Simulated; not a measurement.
**K2S: relaxation and properties**

This session takes K2S and sets out to find the equilibrium cell, see whether it has a gap, which orbitals make up the states near it and how charge is shared, locate the band edges and the effective masses and compare with the cell as listed.

Computed with an electronic-structure code (DFT PBE, scalar-relativistic, plane waves, PAW, unless a step's input says otherwise).

**Experimental background.**

From a printed reference work, textbook, for a bulk crystal of K2S: lattice constant a 7.406 Å.

The results are compared with them further down.

**1. The starting structure**

The structure is cubic, space group Fm-3m (No. 225). Conventional cell: a = 7.391 Å, b = 7.391 Å, c = 7.391 Å, α = 90.00°, β = 90.00°, γ = 90.00°. K (site symmetry -43m) is surrounded by 4 S at 3.20 Å. Around S (site symmetry m-3m) lie 8 K at 3.20 Å.

As a file:

```
CELL_PARAMETERS angstrom
0.00000 3.69550 3.69550
3.69550 0.00000 3.69550
3.69550 3.69550 0.00000
ATOMIC_POSITIONS crystal
K 0.25000 0.25000 0.25000
K 0.75000 0.75000 0.75000
S 0.00000 0.00000 0.00000
```

Source of the structure: the Crystallography Open Database.

**2. A first look at the start**

Contents of input.yaml:

```yaml
crystal:
  lattice:
    - [0.0, 3.6955, 3.6955]
    - [3.6955, 0.0, 3.6955]
    - [3.6955, 3.6955, 0.0]
  atoms:
    - { symbol: K, position: [0.25, 0.25, 0.25] }
    - { symbol: K, position: [0.75, 0.75, 0.75] }
    - { symbol: S, position: [0.0, 0.0, 0.0] }
basis:
  ecutwfc: 420
kpoints:
  mp_grid: { grid: [4, 4, 4] }
hamiltonian:
  xc: pbe
scf:
  occupations: { method: gaussian, width: 0.1 }
output:
  forces: true
  stress: true
  eigenvalues: true
```

Run with:

```sh
> dft run input.yaml --threads 1 --pin off --max-ram 2560MiB --backend cpu --events-out ev --progress --plain --runs-dir out
```

Output (excerpt; [...] marks lines left out):

```text
[...]
SCF converged after 7 iterations
Free energy (F): -3980.854056 eV
[...]
E sigma→0 (E₀):  -3980.854056 eV
Fermi energy:    3.852717 eV
[...]
--- Forces (eV/Å), atoms counted from 1 ---
  atom   1  K     -0.00000000     0.00000000     0.00000000
  atom   2  K     -0.00000000    -0.00000000    -0.00000000
  atom   3  S     -0.00000000     0.00000000    -0.00000000
[...]
--- Stress (GPa, compression-positive) ---
        0.564679      -0.000000      -0.000000
        0.000000       0.564679       0.000000
       -0.000000       0.000000       0.564679
  P = ⅓ Tr σ = 0.5647 GPa (5.647 kbar)
--- Band table (eV; the first three rows and the last of 8) ---
  k-point 0: bands = ["-26.5559", "-26.4718", "-10.1520", "-10.1520", "-10.1520", "-9.9109", "-9.9109", "-9.9109", "-6.9664", "2.4491", "2.4491", "2.4491", "5.0468", "8.1155", "8.1155", "10.1317"]
[...]
```

Run time: 0.96 s. Hardware: 1 thread of an Arm CPU, shared host; peak memory 0.3 GiB.

The probe gives pressure 0.6 GPa, largest force 0.00 eV/Å, gap on this mesh 2.40 eV. The gap decides the next run's mesh: 6×6×6 points and a smearing of 0.02 eV.

**3. The relaxation**

Edit input.yaml of step 2 so:

```diff
@@ -12,3 +12,3 @@
 kpoints:
-  mp_grid: { grid: [4, 4, 4] }
+  mp_grid: { grid: [6, 6, 6] }
 hamiltonian:
@@ -16,3 +16,3 @@
 scf:
-  occupations: { method: gaussian, width: 0.1 }
+  occupations: { method: gaussian, width: 0.02 }
 output:
@@ -21 +21,6 @@
   eigenvalues: true
+relax:
+  adjacent_minimum: "off"
+  f_tol: 0.005
+  max_steps: 80
+  cell: { stress_tol: 0.05 }
```

Run with:

```sh
> dft run input.yaml --threads 1 --pin off --max-ram 2560MiB --backend cpu --events-out ev --progress --plain --runs-dir out
```

Output:

```text
Warning: RAYON_NUM_THREADS=1 ignored (pool sized by the plan → 1); use --threads N
Engine: dft, aarch64-unknown-linux-gnu
Pseudopotentials: kind: paw
Pseudopotential: K, paw, valence charge 9, recommended cutoff 420 eV (normal), K.paw
Pseudopotential: S, paw, valence charge 6, recommended cutoff 420 eV (normal), S.paw
Functional definition: PBE
  parameter kappa = 0.804
  parameter beta = 0.06672455060314922
  exchange = pbe_x(kappa = kappa, mu = beta*pi^2/3)
  correlation = pbe_c(beta = beta)
Crystal: 3 atoms, lattice volume = 100.937 Å³
Basis set: ecut = 420 eV, 1989 PW (Γ), exchange–correlation on 72×72×72 points (8 copies of the dense FFT grid, shifted against one another)
Bands: 16, of which v1, the nominal top of the filled ones, is band 12 counted from 1 (11 counted from 0)
Symmetry: 48 space group operations
Space group: Fm-3m (ITA 225), of the structure as read, at distance tolerance 4.7e-5 Å
k-points: 16 of 216
Non-local potential: K, projectors of the file, l = 0: 3, l = 1: 2, l = 2: 2
Non-local potential: S, projectors of the file, l = 0: 2, l = 1: 2, l = 2: 2
PAW form: soft (Blöchl's): semilocal exchange-correlation on the pseudo side does not see the compensation charge
PAW one-centre angular grid: K, 110 points (default); XC on 64 Gauss nodes
PAW one-centre angular grid: S, 110 points (default); XC on 64 Gauss nodes
Initial density: superposition of atomic densities (neutral atoms: chi_scale 0, normalization atom), corrected by the library's trained network
Initial wavefunctions: pseudopotential atomic-orbital guess
Functional: x = pbe(κ = 0.804, μ = 0.2195149727645171), c = pbe(β = 0.06672455060314922)
SCF iter   1: F=—  HF=-3980.855547 eV  |F-HF|=—  |Δ(HF+E_count)|=         —  Δρ=5.98e-4  dr2=7.73e-4  ethr=1.77e-3  ⟨swp⟩=6.2  Hψ=1488  notcnv=0
preconditioner: auto → none  [insulator: Δε(μ)=2.413 eV  Ē_g=14.048 eV  σ=0.020 eV  W_gap=1.00  n_scr=14 (ndim 8)  ℏωp=16.5 eV  f_vac=0.137  D(μ)=0.00/eV (n_scr^D=0)  ε∞_Penn≈2.4]
SCF iter   2: F=—  HF=-3980.854446 eV  |F-HF|=—  |Δ(HF+E_count)|=   1.10e-3  Δρ=4.61e-4  dr2=3.61e-4  ethr=3.22e-6  ⟨swp⟩=2.0  Hψ=623  notcnv=0
SCF iter   3: F=—  HF=-3980.854363 eV  |F-HF|=—  |Δ(HF+E_count)|=   8.27e-5  Δρ=1.44e-4  dr2=1.87e-5  ethr=1.50e-6  ⟨swp⟩=2.0  Hψ=316  notcnv=0
SCF iter   4: F=—  HF=-3980.854363 eV  |F-HF|=—  |Δ(HF+E_count)|=   3.59e-7  Δρ=9.19e-5  dr2=1.08e-5  ethr=7.80e-8  ⟨swp⟩=3.0  Hψ=465  notcnv=0
SCF iter   5: F=—  HF=-3980.854361 eV  |F-HF|=—  |Δ(HF+E_count)|=   2.61e-6  Δρ=4.12e-5  dr2=2.05e-6  ethr=4.52e-8  ⟨swp⟩=2.0  Hψ=293  notcnv=0
SCF iter   6: F=-3980.854360 eV  HF=-3980.854360 eV  |F-HF|=2.19e-8  |Δ(HF+E_count)|=   5.59e-7  Δρ=5.63e-6  dr2=3.17e-8  ethr=4.17e-10  ⟨swp⟩=3.0  Hψ=1021  notcnv=0
SCF 1 converged in 6 iterations: F = -3980.854360 eV  dr2 = 3.17e-8
relax step   1: F+E_penalty+E_count = -3980.85435999 eV  Δ(F+E_penalty+E_count) = +0.000e0 eV  max|allowed force component| = 8.866e-18 eV/Å  Δτ_max = 0.0000 Å  P = +0.565 GPa  Ω = 100.937 Å³  (6 SCF iters, dr2 threshold 1.00e-7 eV, accepted)
Crystal: 3 atoms, lattice volume = 102.591 Å³
Initial density: handed on by an earlier stage of this run
Initial wavefunctions: those handed on with the density
iter 1 solved again at ethr=5.43e-7 eV; its pass at ethr=3.10e-3 eV (dr2=1.30e-4 eV) is discarded
SCF iter   1: F=—  HF=-3980.858411 eV  |F-HF|=—  |Δ(HF+E_count)|=         —  Δρ=2.07e-4  dr2=9.78e-5  ethr=5.43e-7  ⟨swp⟩=2.0  Hψ=1681  notcnv=0
preconditioner: auto → none  [insulator: Δε(μ)=2.365 eV  Ē_g=14.031 eV  σ=0.020 eV  W_gap=1.00  n_scr=14 (ndim 8)  ℏωp=16.4 eV  f_vac=0.140  D(μ)=0.00/eV (n_scr^D=0)  ε∞_Penn≈2.4]
SCF iter   2: F=—  HF=-3980.858441 eV  |F-HF|=—  |Δ(HF+E_count)|=   2.93e-5  Δρ=1.14e-4  dr2=1.95e-5  ethr=4.08e-7  ⟨swp⟩=2.0  Hψ=327  notcnv=0
SCF iter   3: F=—  HF=-3980.858473 eV  |F-HF|=—  |Δ(HF+E_count)|=   3.25e-5  Δρ=5.67e-5  dr2=8.71e-6  ethr=8.12e-8  ⟨swp⟩=2.0  Hψ=316  notcnv=0
SCF iter   4: F=-3980.858479 eV  HF=-3980.858478 eV  |F-HF|=3.02e-7  |Δ(HF+E_count)|=   5.10e-6  Δρ=1.16e-5  dr2=1.78e-7  ethr=1.25e-9  ⟨swp⟩=4.2  Hψ=1344  notcnv=0
SCF 2 converged in 4 iterations: F = -3980.858479 eV  dr2 = 1.78e-7
relax step   2: F+E_penalty+E_count = -3980.85847866 eV  Δ(F+E_penalty+E_count) = -4.119e-3 eV  max|allowed force component| = 2.930e-17 eV/Å  Δτ_max = 0.0000 Å  P = +0.240 GPa  Ω = 102.591 Å³  energy of the carried Pulay correction = -1.336e-5 eV  (4 SCF iters, dr2 threshold 3.00e-7 eV, accepted)
Crystal: 3 atoms, lattice volume = 103.843 Å³
Basis set: ecut = 420 eV, 2085 PW (Γ), exchange–correlation on 72×72×72 points (8 copies of the dense FFT grid, shifted against one another)
iter 1 solved again at ethr=2.91e-7 eV; its pass at ethr=3.10e-3 eV (dr2=6.98e-5 eV) is discarded
SCF iter   1: F=—  HF=-3980.859411 eV  |F-HF|=—  |Δ(HF+E_count)|=         —  Δρ=1.51e-4  dr2=5.32e-5  ethr=2.91e-7  ⟨swp⟩=2.0  Hψ=1685  notcnv=0
preconditioner: auto → none  [insulator: Δε(μ)=2.333 eV  Ē_g=14.015 eV  σ=0.020 eV  W_gap=1.00  n_scr=14 (ndim 8)  ℏωp=16.3 eV  f_vac=0.142  D(μ)=0.00/eV (n_scr^D=0)  ε∞_Penn≈2.4]
SCF iter   2: F=—  HF=-3980.859419 eV  |F-HF|=—  |Δ(HF+E_count)|=   8.07e-6  Δρ=8.45e-5  dr2=1.16e-5  ethr=2.22e-7  ⟨swp⟩=2.1  Hψ=322  notcnv=0
SCF iter   3: F=—  HF=-3980.859442 eV  |F-HF|=—  |Δ(HF+E_count)|=   2.29e-5  Δρ=4.29e-5  dr2=5.33e-6  ethr=4.81e-8  ⟨swp⟩=2.0  Hψ=319  notcnv=0
SCF iter   4: F=-3980.859444 eV  HF=-3980.859444 eV  |F-HF|=1.41e-7  |Δ(HF+E_count)|=   2.08e-6  Δρ=9.47e-6  dr2=1.20e-7  ethr=5.98e-10  ⟨swp⟩=4.2  Hψ=1380  notcnv=0
SCF 3 converged in 4 iterations: F = -3980.859444 eV  dr2 = 1.20e-7
relax step   3: F+E_penalty+E_count = -3980.85944401 eV  Δ(F+E_penalty+E_count) = -9.654e-4 eV  max|allowed force component| = 2.159e-17 eV/Å  Δτ_max = 0.0000 Å  P = +0.011 GPa  Ω = 103.843 Å³  energy of the carried Pulay correction = -2.333e-5 eV  (4 SCF iters, dr2 threshold 1.43e-7 eV, accepted)
Initial wavefunctions: pseudopotential atomic-orbital guess (no wavefunctions were taken with the density)
iter 1 solved again at ethr=1.75e-7 eV; its pass at ethr=3.10e-3 eV (dr2=4.20e-5 eV) is discarded
SCF iter   1: F=—  HF=-3980.859493 eV  |F-HF|=—  |Δ(HF+E_count)|=         —  Δρ=1.54e-5  dr2=1.44e-7  ethr=1.75e-7  ⟨swp⟩=3.8  Hψ=2231  notcnv=0
preconditioner: auto → none  [insulator: Δε(μ)=2.325 eV  Ē_g=14.012 eV  σ=0.020 eV  W_gap=1.00  n_scr=14 (ndim 8)  ℏωp=16.3 eV  f_vac=0.140  D(μ)=0.00/eV (n_scr^D=0)  ε∞_Penn≈2.4]
SCF iter   2: F=—  HF=-3980.859465 eV  |F-HF|=—  |Δ(HF+E_count)|=   2.83e-5  Δρ=7.10e-6  dr2=4.54e-8  ethr=6.00e-10  ⟨swp⟩=2.0  Hψ=446  notcnv=0
SCF iter   3: F=—  HF=-3980.859466 eV  |F-HF|=—  |Δ(HF+E_count)|=   8.31e-7  Δρ=4.01e-6  dr2=9.69e-9  ethr=1.89e-10  ⟨swp⟩=2.0  Hψ=318  notcnv=0
SCF iter   4: F=—  HF=-3980.859466 eV  |F-HF|=—  |Δ(HF+E_count)|=   3.25e-7  Δρ=1.81e-6  dr2=1.99e-9  ethr=4.04e-11  ⟨swp⟩=2.1  Hψ=311  notcnv=0
SCF iter   5: F=—  HF=-3980.859466 eV  |F-HF|=—  |Δ(HF+E_count)|=   7.70e-8  Δρ=3.33e-7  dr2=1.09e-10  ethr=8.30e-12  ⟨swp⟩=2.2  Hψ=413  notcnv=0
SCF iter   6: F=-3980.859466 eV  HF=-3980.859466 eV  |F-HF|=2.23e-11  |Δ(HF+E_count)|=   2.30e-9  Δρ=3.89e-8  dr2=1.34e-12  ethr=1.00e-12  ⟨swp⟩=5.9  Hψ=1066  notcnv=0
SCF 4 converged in 6 iterations: F = -3980.859466 eV  dr2 = 1.34e-12
relax step   4: F+E_penalty+E_count = -3980.85946625 eV  Δ(F+E_penalty+E_count) = -2.224e-5 eV  max|allowed force component| = 2.390e-17 eV/Å  Δτ_max = 0.0000 Å  P = +0.012 GPa  Ω = 103.843 Å³  stress off target by 1.18e-2 GPa  SCF on the basis re-selected at this cell (its energy is not comparable with the rows above)  (6 SCF iters)
basis re-selected at this cell: Δ(F+E_penalty+E_count) = -2.224e-5 eV, ΔP = +0.000 GPa vs the last step (what re-selecting the basis moved, of the pressure what is left beyond the Pulay correction that the steps carried, after the strain that the cell walked since its last selection, with what the two solves' SCF thresholds leave and, on support functions, any second-order correction that the steps lacked; it is no measure of the basis error at this ecutwfc). This SCF's stress stands 1.18e-2 GPa from its target on what of the cell is left free (relax.cell.stress_tol is 5.00e-2 GPa) and its largest allowed force component is 2.39e-17 eV/Å (relax.f_tol is 5.00e-3 eV/Å): within both
SCF converged after 6 iterations
Free energy (F): -3980.859466 eV
Harris-Foulkes:  -3980.859466 eV  (|F-HF|=2.23e-11)
Internal energy: -3980.859466 eV  (E = F + TS)
E sigma→0 (E₀):  -3980.859466 eV
Fermi energy:    3.635467 eV
--- Per-component energies (eV) ---
  E_band       = -230.949793
  E_kinetic    = 615.483556
  E_local      = -1389.310838  (includes V_loc(G=0)·N_el)
  E_nonlocal   = 53.677113
  E_hartree    = 485.204347
  E_xc         = -368.445568
  E_vxc        = -418.497342  (∫ρ·V_xc dr)
  E_paw        = -2163.974515  (= ΣΔE_a)
  E_vpaw       = -62.710976  (= ΣTr[D̂ρ^β])
  E_aug_tail   = -0.000005  (compensation charges beyond the density's cutoff)
  E_ewald      = -1213.493557
  E_smearing   = -0.000000  (= −TS)
  E_closure    = 0.000000  (closes the sum)
  Σ components = -3980.859466   (vs F -3980.859466, Δ=0.00e0)
--- Forces (eV/Å), atoms counted from 1 ---
  atom   1  K      0.00000000     0.00000000     0.00000000
  atom   2  K     -0.00000000    -0.00000000    -0.00000000
  atom   3  S     -0.00000000     0.00000000     0.00000000
  max |Σ_I F_I| component: 1.16e-17 eV/Å
--- Stress (GPa, compression-positive) ---
        0.011805      -0.000000      -0.000000
       -0.000000       0.011805      -0.000000
       -0.000000      -0.000000       0.011805
  P = ⅓ Tr σ = 0.0118 GPa (0.118 kbar)
--- Band table (eV; the first three rows and the last of 16) ---
  k-point 0: bands = ["-26.7870", "-26.7119", "-10.3742", "-10.3742", "-10.3742", "-10.1513", "-10.1513", "-10.1513", "-7.1212", "2.2970", "2.2970", "2.2970", "4.7973", "7.9311", "7.9311", "9.8568"]
  k-point 1: bands = ["-26.7817", "-26.7167", "-10.3682", "-10.3611", "-10.3611", "-10.1895", "-10.1680", "-10.1680", "-7.0736", "2.1222", "2.3265", "2.3265", "5.3335", "7.9663", "7.9663", "9.3126"]
  k-point 2: bands = ["-26.7676", "-26.7300", "-10.3592", "-10.3240", "-10.3240", "-10.2592", "-10.2123", "-10.2123", "-6.9837", "1.9242", "2.3858", "2.3858", "6.3407", "8.1182", "8.1182", "8.3265"]
  k-point 15: bands = ["-26.7544", "-26.7420", "-10.5415", "-10.4480", "-10.3545", "-10.1979", "-10.1100", "-10.0953", "-6.8975", "1.9266", "2.2860", "2.4618", "6.1301", "7.9271", "8.4893", "9.3171"]
--- Relaxed structure (3 steps of the walk, 3 accepted, 1 SCFs on fresh bases) ---
  F+E_penalty+E_count = -3980.85946625 eV   max|allowed force component| = 2.390e-17 eV/Å   (the final SCF, on the basis selected at the relaxed cell)
  cell:  # Å, volume = 103.8429 Å³
    - [-4.2196049647416605e-34, 3.7306303213869483, 3.7306303213869483]
    - [3.7306303213869483, -1.3216121210322935e-34, 3.7306303213869483]
    - [3.7306303213869483, 3.7306303213869483, 1.0827665569903132e-34]
  atoms:
    - { symbol: K, position: [0.24999999999999997, 0.24999999999999997, 0.24999999999999997] }
    - { symbol: K, position: [0.75, 0.75, 0.75] }
    - { symbol: S, position: [4.899404046614916e-35, -4.6732081072513467e-35, -8.283295299493916e-35] }
```

It took 6.2 s on 1 thread of an Arm CPU, shared host; peak memory 0.33 GiB.

The steps of the relaxation:

```csv
step,energy from step 1 (eV/cell),largest force component (eV/Å),pressure (GPa),volume (Å³)
1,0.0000,0.0000,0.57,100.94
2,-0.0041,0.0000,0.24,102.59
3,-0.0051,0.0000,0.01,103.84
4,-0.0051,0.0000,0.01,103.84
```

Step 1 is the start. Step 4 repeats the geometry before it on a plane-wave basis chosen anew for that cell, so its energy need not be comparable with the rows above.

Lengths and angles in the start's conventional setting:

|  | before | after | change |
| --- | --- | --- | --- |
| a (Å) | 7.391 | 7.461 | +1.0 % |
| b (Å) | 7.391 | 7.461 | +1.0 % |
| c (Å) | 7.391 | 7.461 | +1.0 % |
| volume (Å³/atom) | 33.65 | 34.61 | +2.9 % |
| shortest distance (Å) | 3.200 | 3.231 | +1.0 % |
| space group (0.01 Å) | Fm-3m | Fm-3m | same |

The run keeps the 48 symmetry operations of the start, so it could not have lowered the symmetry.

[end of part 1 of 2]
